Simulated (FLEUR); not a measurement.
# ZrN (Fm-3m) in FLEUR: notebook, part 2 of 2

FLEUR MaX-R8.1 (later development tree). The steps go on from the part before.

### 5 Equation of state, LDA, 12.17 Å³/atom

Changes to inp.xml since step 4:

```diff
@@ -24,3 +24,3 @@
       <xi:include xmlns:xi="http://www.w3.org/2001/XInclude" href="sym.xml"> </xi:include>
-      <bulkLattice scale="0.9864848297">
+      <bulkLattice scale="1.0000000000">
          <bravaisMatrix>
```

The run is started by

```console
$ inpgen -f crystal.txt -profile fastHighL
$ # inp.xml edited to the form shown
$ fleur_MPI
```

It took 24 s on 1 thread of Intel Xeon Platinum 8259CL at 2.50GHz (Skylake/Cascade Lake), shared host; peak memory 0.08 GiB.

The run converged. Its results:

```
Free energy                                           : -99317.8742 eV
Band gap on the k mesh                                : none (metal or under the smearing width)
Valence electrons inside the program's atomic spheres : Zr 9.50; N 3.74 (radii Zr 2.37, N 1.54 bohr)
```

### 6 Equation of state, LDA, 12.65 Å³/atom (volume scaled by 1.04)

Changes to inp.xml since step 5:

```diff
@@ -24,3 +24,3 @@
       <xi:include xmlns:xi="http://www.w3.org/2001/XInclude" href="sym.xml"> </xi:include>
-      <bulkLattice scale="1.0000000000">
+      <bulkLattice scale="1.0131594038">
          <bravaisMatrix>
```

Potentials or basis: all-electron, FLAPW.

The run is started by

```console
$ inpgen -f crystal.txt -profile fastHighL
$ # inp.xml edited to the form shown
$ fleur_MPI
```

Run time: 25 s. Hardware: 1 thread of Intel Xeon Platinum 8259CL at 2.50GHz (Skylake/Cascade Lake), shared host; peak memory 0.08 GiB.

It converged, with:

```
Free energy                                           : -99317.7712 eV
Band gap on the k mesh                                : none (metal or under the smearing width)
Valence electrons inside the program's atomic spheres : Zr 9.44; N 3.71 (radii Zr 2.37, N 1.54 bohr)
```

### 7 Equation of state, LDA, 12.90 Å³/atom (volume scaled by 1.06)

Changes to inp.xml since step 6:

```diff
@@ -24,3 +24,3 @@
       <xi:include xmlns:xi="http://www.w3.org/2001/XInclude" href="sym.xml"> </xi:include>
-      <bulkLattice scale="1.0131594038">
+      <bulkLattice scale="1.0196128224">
          <bravaisMatrix>
```

The run is started by

```console
$ inpgen -f crystal.txt -profile fastHighL
$ # inp.xml edited to the form shown
$ fleur_MPI
```

Wall time 26 s (1 thread of Intel Xeon Platinum 8259CL at 2.50GHz (Skylake/Cascade Lake), shared host); peak memory 0.08 GiB.

Results (log left out):

| Property | Result |
| --- | --- |
| Free energy | -99317.7027 eV |
| Band gap on the k mesh | none (metal or under the smearing width) |
| Valence electrons inside the program's atomic spheres | Zr 9.42; N 3.69 (radii Zr 2.37, N 1.54 bohr) |

### 8 Equation of state, LDA

Potentials or basis: all-electron, FLAPW.

No new run: the results of the series are fitted here.

What came out:

```
Equilibrium volume                      : 11.57 Å³/atom
Bulk modulus                            : 282 GPa
Pressure derivative of the bulk modulus : 4.3 (rough: it moves with the points fitted)
```

Energy against volume, from the lowest point:
```tsv
volume (Å³/atom)	energy (meV/atom)
11.437	0.46
11.680	0.00
12.167	23.74
12.654	75.28
12.897	109.54
```

### 9 Band structure, LDA, spin-orbit coupling, no magnetisation

Changes to inp.xml since step 7:

```diff
@@ -6,3 +6,3 @@
    <calculationSetup>
-      <cutoffs Kmax="4.55" Gmax="14.1" GmaxXC="14.1" numbands="0"/>
+      <cutoffs Kmax="4.4" Gmax="13.6" GmaxXC="13.6" numbands="all"/>
       <scfLoop itmax="60" minDistance="0.00001" maxIterBroyd="15" imix="Anderson" alpha="0.05" precondParam="0.0" spinf="2.0" sdNocoIR="T"/>
@@ -11,3 +11,3 @@
       <magnetism jspins="1"/>
-      <soc l_soc="F" theta="0.0" phi="0.0" spav="F"/>
+      <soc l_soc="T" theta="0.0" phi="0.0" spav="F"/>
       <expertModes spex="0" secvar="F"/>
@@ -24,3 +24,3 @@
       <xi:include xmlns:xi="http://www.w3.org/2001/XInclude" href="sym.xml"> </xi:include>
-      <bulkLattice scale="1.0196128224">
+      <bulkLattice scale="1.0">
          <bravaisMatrix>
@@ -34,3 +34,3 @@
       <species name="Zirconium (Zr)" element="Zr" atomicNumber="40">
-         <mtSphere radius="2.37" gridPoints="807" logIncrement="0.016"/>
+         <mtSphere radius="2.44" gridPoints="807" logIncrement="0.016"/>
          <atomicCutoffs lmax="10" lnonsphr="8"/>
@@ -50,3 +50,3 @@
       <species name="Nitrogen (N)" element="N" atomicNumber="7">
-         <mtSphere radius="1.54" gridPoints="527" logIncrement="0.02"/>
+         <mtSphere radius="1.59" gridPoints="527" logIncrement="0.02"/>
          <atomicCutoffs lmax="8" lnonsphr="6"/>
```

Contents of crystal.txt:

```
ZrN
&input cartesian=F /
0.0000000000  2.3000000000  2.3000000000
2.3000000000  0.0000000000  2.3000000000
2.3000000000  2.3000000000  0.0000000000
1.8897261246
1.0 1.0 1.0

2
40 0.5000000000  0.5000000000  0.5000000000
7 0.0000000000  0.0000000000  0.0000000000

&soc 0.0 0.0 /
&kpt div1=8 div2=8 div3=8 gamma=T /
```

Changes to inp.xml (bands) since step 2:

```diff
@@ -6,3 +6,3 @@
    <calculationSetup>
-      <cutoffs Kmax="4.4" Gmax="13.6" GmaxXC="13.6" numbands="0"/>
+      <cutoffs Kmax="4.4" Gmax="13.6" GmaxXC="13.6" numbands="all"/>
       <scfLoop itmax="60" minDistance="0.00001" maxIterBroyd="15" imix="Anderson" alpha="0.05" precondParam="0.0" spinf="2.0" sdNocoIR="T"/>
@@ -11,3 +11,3 @@
       <magnetism jspins="1"/>
-      <soc l_soc="F" theta="0.0" phi="0.0" spav="F"/>
+      <soc l_soc="T" theta="0.0" phi="0.0" spav="F"/>
       <expertModes spex="0" secvar="F"/>
```

Potentials or basis: all-electron, FLAPW.

The run is started by

```console
$ inpgen -f crystal.txt -profile fastHighL
$ # inp.xml edited to the form shown
$ fleur_MPI
$ fleur_MPI   # second run, on inp.xml (bands)
```

Standard output:

```text
Welcome to FLEUR        (www.flapw.de)
      MaX-Release 8.1          (www.max-centre.eu)

 ========== k-point set info ==========
 Selected k-point list: default-1
 k-point list type: mesh
 8 x 8 x 8
 Number of k points: 78

 ------------Calculation Setup---------------------------
 Number of MPI-tasks      :            1
 Number of PE/node        :            1
 Number of OMP-threads    :            1
 Most efficient MPI parallelization for:
           1           2           3           6          13          26          39          78
 Additional eigenvalue parallelization possible
 Number of basis functions:          329
 Approximate size of matrices (H+S) per k-point:         0.002 GB
 --------------------------------------------------------
 Iteration:     1   Distance:      24.02807532 me/bohr^3
 Iteration:     2   Distance:      19.83248981 me/bohr^3
 Iteration:     3   Distance:       6.31114595 me/bohr^3
 Iteration:     4   Distance:       6.16348546 me/bohr^3
 Iteration:     5   Distance:       0.65357416 me/bohr^3
 Iteration:     6   Distance:       0.48980964 me/bohr^3
 Iteration:     7   Distance:       0.11025234 me/bohr^3
 Iteration:     8   Distance:       0.10952568 me/bohr^3
 Iteration:     9   Distance:       0.01001230 me/bohr^3
 Iteration:    10   Distance:       0.00891801 me/bohr^3
 Iteration:    11   Distance:       0.01041517 me/bohr^3
 Iteration:    12   Distance:       0.00042691 me/bohr^3
 Iteration:    13   Distance:       0.00017166 me/bohr^3
 Iteration:    14   Distance:       0.00000710 me/bohr^3

 ********************************************************************
 Run finished successfully
 Stop message:
   all done
 ********************************************************************
```

output (bands):

```text
Welcome to FLEUR        (www.flapw.de)
      MaX-Release 8.1          (www.max-centre.eu)

 ========== k-point set info ==========
 Selected k-point list: path-1
 k-point list type: path
 Number of k points: 60

 ------------Calculation Setup---------------------------
 Number of MPI-tasks      :            1
 Number of PE/node        :            1
 Number of OMP-threads    :            1
 Most efficient MPI parallelization for:
           1           2           3           4           5           6          10          12          15          20          30          60
 Additional eigenvalue parallelization possible
 Number of basis functions:          329
 Approximate size of matrices (H+S) per k-point:         0.002 GB
 --------------------------------------------------------
 Fermi energy correction for metals:
 Fermi energy in bands.* files may not be consistent with last density.
 Please correct it manually (e.g. in band.gnu file).

 Note: Band structure data (together with different weights) is also stored in the banddos.hdf file.
       A convenient way of extracting and plotting the data from that file is by making use of the

 ********************************************************************
 Run finished successfully
 Stop message:
   Charge density postprocessing done.
 ********************************************************************
```

out.xml (last iteration):

```text
<iteration numberForCurrentRun="   14" overallNumber="   14">
         <energyParameters units="Htr">
            <atomicEP atomType="1" spin="1" branch="5s" branchLowest="-1.22" branchHighest="2.80" value="0.3206143733"/>
            <atomicEP atomType="1" spin="1" branch="5p" branchLowest="-0.34" branchHighest="3.48" value="0.4298156192"/>
            <atomicEP atomType="1" spin="1" branch="4d" branchLowest="-5.70" branchHighest="1.06" value="0.4506222305"/>
            <atomicEP atomType="1" spin="1" branch="4f" branchLowest="-9.99" branchHighest="2.48" value="0.6782303318"/>
[... 525 lines left out ...]
            </atomTypeDependentContributions>
            <tkbTimesEntropy value="0.0003617538"/>
            <freeEnergy value="-3649.8673414246"/>
            <extrapolationTo0K value="-3649.8671605477"/>
         </totalEnergy>
         <densityConvergence units="me/bohr^3">
            <chargeDensity spin="1" distance="0.0000070987"/>
         </densityConvergence>
      </iteration>
```

Run time: 22 min. Hardware: 1 thread of Intel Xeon Platinum 8259CL at 2.50GHz (Skylake/Cascade Lake), shared host; peak memory 0.34 GiB.

What came out:

| Quantity | Value |
| --- | --- |
| Free energy | -99317.9500 eV |
| Band gap along the path | none (metal or under the smearing width) |
| Valence electrons inside the program's atomic spheres | Zr 9.70; N 3.90 (radii Zr 2.44, N 1.59 bohr) |

Levels at the corners of the path, in eV from the Fermi level:
| point | band 12 | band 13 | band 14 | band 15 | band 16 | band 17 | band 18 | band 19 | band 20 | band 21 |
| --- | --- | --- | --- | --- | --- | --- | --- | --- | --- | --- |
| Γ | -2.64 | -2.58 | -2.58 | -2.58 | -2.58 | -0.44 | -0.44 | -0.44 | -0.44 | -0.36 |
| X | -4.52 | -3.45 | -3.45 | -3.15 | -3.15 | -3.05 | -3.05 | 3.32 | 3.32 | 4.44 |
| W | -5.37 | -4.76 | -4.76 | -4.61 | -4.61 | 1.00 | 1.00 | 1.04 | 1.04 | 4.46 |
| K | -5.45 | -4.69 | -4.69 | -4.39 | -4.39 | -0.70 | -0.70 | 3.37 | 3.37 | 3.64 |
| Γ | -2.64 | -2.58 | -2.58 | -2.58 | -2.58 | -0.44 | -0.44 | -0.44 | -0.44 | -0.36 |
| L | -7.60 | -5.63 | -5.63 | -5.62 | -5.62 | 2.97 | 2.97 | 3.03 | 3.03 | 3.09 |
| U | -5.45 | -4.69 | -4.69 | -4.39 | -4.39 | -0.70 | -0.70 | 3.37 | 3.37 | 3.64 |
| W | -5.37 | -4.76 | -4.76 | -4.61 | -4.61 | 1.00 | 1.00 | 1.04 | 1.04 | 4.46 |
| L | -7.60 | -5.63 | -5.63 | -5.62 | -5.62 | 2.97 | 2.97 | 3.03 | 3.03 | 3.09 |
| K | -5.45 | -4.69 | -4.69 | -4.39 | -4.39 | -0.70 | -0.70 | 3.37 | 3.37 | 3.64 |
| U | -5.45 | -4.69 | -4.69 | -4.39 | -4.39 | -0.70 | -0.70 | 3.37 | 3.37 | 3.64 |
| X | -4.52 | -3.45 | -3.45 | -3.15 | -3.15 | -3.05 | -3.05 | 3.32 | 3.32 | 4.44 |

Core levels (eV from the Fermi level):
| atom | levels |
| --- | --- |
| 1 Zr | 1s1/2 -17785.9, 2s1/2 -2460.0, 2p1/2 -2253.1, 2p3/2 -2167.4, 3s1/2 -398.1, 3p1/2 -321.0, 3p3/2 -307.4, 3d3/2 -171.0, 3d5/2 -168.5 |
| 2 N | 1s1/2 -373.9 |
